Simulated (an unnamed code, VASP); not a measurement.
## Si2Ru in VASP and in the unnamed code

File INCAR:

```
PREC     = Accurate       # precision mode
ENCUT    = 520            # plane-wave cutoff, eV
EDIFF    = 1E-7           # SCF threshold, eV
ISMEAR   = -1             # smearing method
SIGMA    = 0.05           # smearing width, eV
LREAL    = F              # projectors in reciprocal space
LASPH    = T              # aspherical terms in the spheres
NELM     = 80             # most SCF steps
ALGO     = Normal         # electronic algorithm
ISIF     = 2              # what is computed and relaxed
LWAVE    = F              # write WAVECAR
LCHARG   = F              # write CHGCAR
GGA      = PE             # functional
NBANDS   = 18             # bands
```

KPOINTS

```
Automatic mesh
0
Gamma
  8 8 8
```

File POSCAR:

```
Si2Ru
1.0
    0.0000000000      2.8412940000      2.8412940000
    2.8412940000      0.0000000000      2.8412940000
    2.8412940000      2.8412940000      0.0000000000
Ru Si
1 2
Direct
    0.0000000000      0.0000000000      0.0000000000
    0.7500000000      0.7500000000      0.7500000000
    0.2500000000      0.2500000000      0.2500000000
```

The input input.yaml:

```yaml
crystal:
  lattice:
    - [0.0, 2.841294, 2.841294]
    - [2.841294, 0.0, 2.841294]
    - [2.841294, 2.841294, 0.0]
  atoms:
    - { symbol: Ru, position: [0.0, 0.0, 0.0] }
    - { symbol: Si, position: [0.75, 0.75, 0.75] }
    - { symbol: Si, position: [0.25, 0.25, 0.25] }
hamiltonian:
  xc: pbe
  pseudopotentials: { kind: paw }
kpoints:
  mp_grid: { grid: [8, 8, 8] }
scf:
  occupations: { method: fermi_dirac, width: 0.05 }
output:
  forces: true
  stress: true
  eigenvalues: true
```

The cell comes from a database or a generator and needn't be the stable form of this composition.

Alike in both runs: task single point; functional PBE; k mesh 8 × 8 × 8; occupations fermi-dirac, width 0.05 eV; no spin polarisation.

```csv
,VASP,unnamed code
version,VASP 6.6.1,unnamed code
potentials or method,"VASP PAW PBE potentials, release 64 (Ru_pv, Si)",unnamed-code PAW
plane-wave cutoff (eV),520,420
valence electrons in the cell,22,24
```

|  | VASP | unnamed code | unnamed code less VASP |
| --- | --- | --- | --- |
| gap on the k mesh at the Fermi level (eV) | none | none | - |
| pressure (GPa) | -0.6 | -0.6 | +0.02 |

A gap of «none» marks a metal or a gap that the smearing closes. With one functional, cell and mesh, what is left measures potentials, basis and numerics. The two sets of potentials don't hold the same shells in valence.

Run times:

- unnamed code: 0.51 s of wall time on 2 threads of an Intel Xeon 6975P-C (Granite Rapids), started by `dft run input.yaml --threads 2 --pin off --max-ram 5120MiB --backend cpu --events-out ev --progress --plain --runs-dir out`.

Each run was timed once on a host shared with other jobs, which can slow it. A time includes anything else that the run computed. The unnamed code was a development build. These times show the scale of the cost.
